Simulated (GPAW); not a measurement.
KMnF3 in GPAW: convergence with smearing width (eV)

Input of the first run (smearing width (eV) 0.5); the others differ in this setting and in those tied to it:

Contents of run.py:

```python
from ase.dft.bandgap import bandgap
from ase.io import read, write
from ase.units import GPa
from gpaw import GPAW, PW

atoms = read('KMnF3.xyz')
atoms.set_initial_magnetic_moments([4.0, 0.0, 0.0, 0.0, 0.0])

calc = GPAW(mode=PW(800),
            xc='LDA',
            kpts={'size': (5, 5, 5), 'gamma': True},
            occupations={'name': 'methfessel-paxton', 'order': 0, 'width': 0.5},
            nbands=39,
            convergence={'density': 1e-05, 'energy': 1e-05},
            maxiter=100,
            txt='gpaw.txt')
atoms.calc = calc
energy = atoms.get_potential_energy()
forces = atoms.get_forces()
stress = atoms.get_stress()
calc.write('gs.gpw')
write('result.traj', atoms)
print(f'Energy: {energy:.6f} eV')
print('Forces (eV/A):')
print(forces.round(4))
print('Stress (GPa):', (stress / GPa).round(3))
print('Moments:', calc.get_magnetic_moments().round(3))
print('Fermi level:', round(calc.get_fermi_level(), 4), 'eV')
print(f'Gap: {bandgap(calc)[0]:.4f} eV, direct: {bandgap(calc, direct=True)[0]:.4f} eV')
```

KMnF3.xyz

```xyz
5
Lattice="4.1893000000 0.0000000000 0.0000000000 0.0000000000 4.1893000000 0.0000000000 0.0000000000 0.0000000000 4.1893000000" Properties=species:S:1:pos:R:3 pbc="T T T"
Mn     0.0000000000      0.0000000000      0.0000000000
K      2.0946500000      2.0946500000      2.0946500000
F      0.0000000000      0.0000000000      2.0946500000
F      0.0000000000      2.0946500000      0.0000000000
F      2.0946500000      0.0000000000      0.0000000000
```

Potentials or basis: the program's PAW data sets (release 1.2.1) made for this functional, pw.

Command:

```console
$ OMP_NUM_THREADS=1 python run.py
```

Hardware: 1 thread of Intel(R) Xeon(R) 6975P-C (Granite Rapids), with other jobs on the host.

**Question.** The values tried are 0.5, 0.3, 0.2, 0.15, 0.1, 0.05, 0.025, 0.01, loosest first. From which on does the pressure stay within 0.1 GPa of the tightest run that finished?

**Answer.** From 0.3 on.

| smearing width (eV) | energy less the tightest run, at zero smearing (meV/atom) | pressure (GPa) | largest site moment (μB) | SCF cycles | CPU time (s) | peak memory (GiB) |
| --- | --- | --- | --- | --- | --- | --- |
| 0.5 | 1.68 | -5.17 | 4.41 | 10 | 40 | 0.24 |
| 0.3 | 0.06 | -5.04 | 4.43 | 10 | 27 | 0.24 |
| 0.2 | 0.00 | -5.04 | 4.43 | 10 | 26 | 0.24 |
| 0.15 | 0.00 | -5.04 | 4.43 | 10 | 27 | 0.24 |
| 0.1 | 0.00 | -5.04 | 4.43 | 10 | 27 | 0.24 |
| 0.05 | 0.00 | -5.04 | 4.43 | 10 | 26 | 0.24 |
| 0.025 | 0.00 | -5.04 | 4.43 | 10 | 26 | 0.24 |
| 0.01 | 0.00 | -5.04 | 4.43 | 10 | 27 | 0.24 |

Against the tightest run, the energy stays within 1 meV/atom from 0.3 on; the largest site moment stays within 0.02 μB from 0.3 on. The tightest run that finished is the yardstick and may itself not be fully converged.

Caveat, for the tightest run too: an odd mesh through Γ misses points on the zone boundary, where band edges often lie; a cell with one magnetic atom can't hold antiferromagnetic order, which such compounds often take.
